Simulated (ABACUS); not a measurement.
Runs of ABACUS 3.10.1 on AlAs. It takes space group F-43m (No. 216, cubic). Conventional cell: a = 5.661 Å, b = 5.661 Å, c = 5.661 Å, α = 90.00°, β = 90.00°, γ = 90.00°. As (site symmetry -43m) is surrounded by 4 Al at 2.45 Å. Around Al (site symmetry -43m) lie 4 As at 2.45 Å. 

```csv
task,level,potentials or basis,spin,k mesh,cutoff (eV),SCF threshold on the density,eigensolver,mixing share,symmetry key,path,mesh quality,gap on the mesh (eV),pressure (GPa),V0 of scaled cells (Å³/atom),B0 (GPa)
single point,PBEsol,"GBRV ultrasoft 1.5 PBE, plane waves",off,6 × 6 × 6,544,1e-08,dav,0.7,1,-,not flagged,1.31,0.8,-,-
single point,PBE,"PseudoDojo NC FR 0.4 PBE stringent, DZP LCAO (the cutoffs set its grid)","SOC, no magnetisation",5 × 5 × 5,1429,1e-07,genelpa,0.4,0,-,not flagged,(c),3.4,-,-
equation of state,PBEsol,"GBRV ultrasoft 1.5 PBE, plane waves",off,6 × 6 × 6,544,1e-08,dav,0.7,1,-,not flagged,-,-,22.94,(b)
equation of state,PBE,"PseudoDojo NC FR 0.4 PBE stringent, DZP LCAO (the cutoffs set its grid)","SOC, no magnetisation",5 × 5 × 5,1429,1e-07,genelpa,0.4,0,-,coarse,-,-,(a),66
single point,LDA,"GBRV ultrasoft 1.5 LDA, plane waves",off,6 × 6 × 6,544,1e-08,dav,0.7,1,-,not flagged,1.33,-1.0,-,-
```

Alike in all rows: cell as given; smearing fermi-dirac 0.05 eV.

**Question.** Estimate the missing entries.

**Answer.** (a) 23.72; (b) 72; (c) 1.57.

Caveats: some runs use coarse meshes; the potentials were made for another functional, which shifts forces and pressure (some runs); the atomic orbitals were generated for these runs and aren't a published set (some runs); the basis of atomic orbitals isn't converged, which shifts pressures, moduli and gaps (some runs); an odd mesh through Γ misses points on the zone boundary, where band edges often lie (some runs).

A k mesh can miss the band edges, and rows without SOC leave out spin-orbit coupling on As.

The runs don't all hold the same shells in valence.

Wall time of the runs with 2 atoms in the input: PBEsol band structure, 9.1 s; LDA band structure, 9.2 s; PBE band structure with spin-orbit coupling, 24 s; PBEsol equation of state, 35 s; PBE equation of state with spin-orbit coupling, 89 s. They ran on 4 MPI ranks of Intel Xeon Platinum 8488C (Sapphire Rapids). Launch command: `OMP_NUM_THREADS=1 mpirun -np 4 abacus > log`. Each time covers all that its run computed. The hosts were shared with other jobs.
